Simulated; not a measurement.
**Hf₃N₂: pressure against volume**

Hf₃N₂, R-3m, a = 3.226 Å, c = 23.387 Å. The structure is a Materials Project entry; whether it is the stable form wasn't checked. The program: PBE, PAW, 420 eV, Γ-centred 12×12×12 mesh on 5 atoms, Gaussian smearing 0.10 eV; no spin polarisation. Shape and atoms are relaxed at each volume; pressure is positive in compression.

| V (Å³/atom) | P (GPa) |
| --- | --- |
| 12.362 | 34.34 |
| 12.784 | 23.78 |
| 13.205 | ? |
| 13.627 | 6.77 |
| 14.048 | 0.00 |
| 14.469 | -5.81 |
| 14.891 | -10.78 |
| 15.453 | -16.28 |

Problem. Take V0 = 14.048 Å³/atom, fit the third-order Birch–Murnaghan form to the other rows, and predict the missing pressure.

Solution. With the Eulerian strain f = ½[(V0/V)^(2/3) − 1] and y = P/[3f(1 + 2f)^(5/2)], the form is the line y = B0 + 1.5 B0 (B0′ − 4) f. Rows (f, y): 0.04449, 207.9; 0.03244, 208.8; 0.01025, 209.3; -0.00975, 208.7; -0.01905, 207.9; -0.03079, 206.6. Means f = 0.004598, y = 208.20; Σ(Δf)² = 0.004416, ΣΔfΔy = 0.06750; the slope is their ratio. y = 208.1 + 15.28 f GPa, so B0 = 208.1 GPa and B0′ = 4 + 2 × (15.28)/(3 × 208.1) = 4.05. At V = 13.205, f = 0.02106, y = 208.42 and P = 14.60 GPa. The run gave 14.65 GPa, so the fit is 0.05 GPa too low, within the rms miss on the fitted rows (0.07 GPa).

Spin–orbit coupling is left out, which can shift energies with elements as heavy as these.

Wall times with 5 atoms in the input, where recorded: PBE fixed-volume relaxation (7 runs), 89 s to 2.1 min each on one thread of Intel Xeon 6975P-C (Granite Rapids); PBE cell relaxation, 2.3 min on 2 threads of AMD EPYC 7R43 (Zen 3). This isn't a like-for-like benchmark. The hosts were shared, so the times are rough. The program was a development build.
